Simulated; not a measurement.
BeCl2: one atom moved along a line

Theory: DFT LDA, scalar-relativistic, plane waves, PAW. Cutoff 420 eV, Γ-centred 6×6×6 k-points, Gaussian smearing of 0.05 eV. No spin polarisation. Energies are free energies at this smearing, counted from the undisturbed cell; pressure is positive in compression.

The starting cell (as given, not relaxed at this level; it stands at -1.8 GPa, and it needn't be the usual structure):

```xyz
6
Lattice="-2.6425 4.9035 2.6135 2.6425 -4.9035 2.6135 2.6425 4.9035 -2.6135" Properties=species:S:1:pos:R:3 pbc="T T T"
Be    0.0000    0.0000    1.3068
Be    0.0000    0.0000    3.9203
Cl    1.0940    1.0955    0.0000
Cl    1.5485    3.8080    2.6135
Cl    1.0940   -1.0955    2.6135
Cl    1.5485    5.9990    0.0000
```

The cell holds chains and no dispersion correction was added, so their binding is poorly described.

Atom 3 (Cl) is moved by x along the Cartesian unit vector (-0.540, -0.541, 0.645); the cell and all other atoms stay fixed.

```
  x (Å)  ΔE (meV/cell) force along x on the moved atoms (eV/Å) pressure (GPa) gap on the mesh (eV)
-0.3000          323.7                                     1.70            -3.6                  5.75
-0.2000          169.1                                     1.37            -3.1                  5.93
-0.1000           55.0                                     0.88            -2.5                  6.05
 0.0000            0.0                                     0.17            -1.8                  6.12
 0.1000           33.1                                    -0.90               ?                     ?
 0.1500              ?                                    -1.62            -0.1                     ?
 0.2000          197.9                                    -2.50             0.6                  6.14
 0.2500          349.3                                    -3.59             1.4                  6.13
 0.3000          560.7                                    -4.91             2.4                  6.11
```

(1) Give the withheld values.

Results:

(1) pressure (GPa) at x (Å) = 0.1000: -0.7; gap on the mesh (eV) at x (Å) = 0.1000: 6.14; ΔE (meV/cell) at x (Å) = 0.1500: 95.5; gap on the mesh (eV) at x (Å) = 0.1500: 6.14.

Run times: 9 of the runs behind this (LDA single point; inputs of 6 atoms) needed 10 to 33 s of wall time each (median 25 s), on 2 threads (processor not recorded). Launch command: `dft run input.yaml --threads 2 --pin off --max-ram 2560MiB --backend cpu --events-out ev --progress --plain --runs-dir out`. The program was a development build.
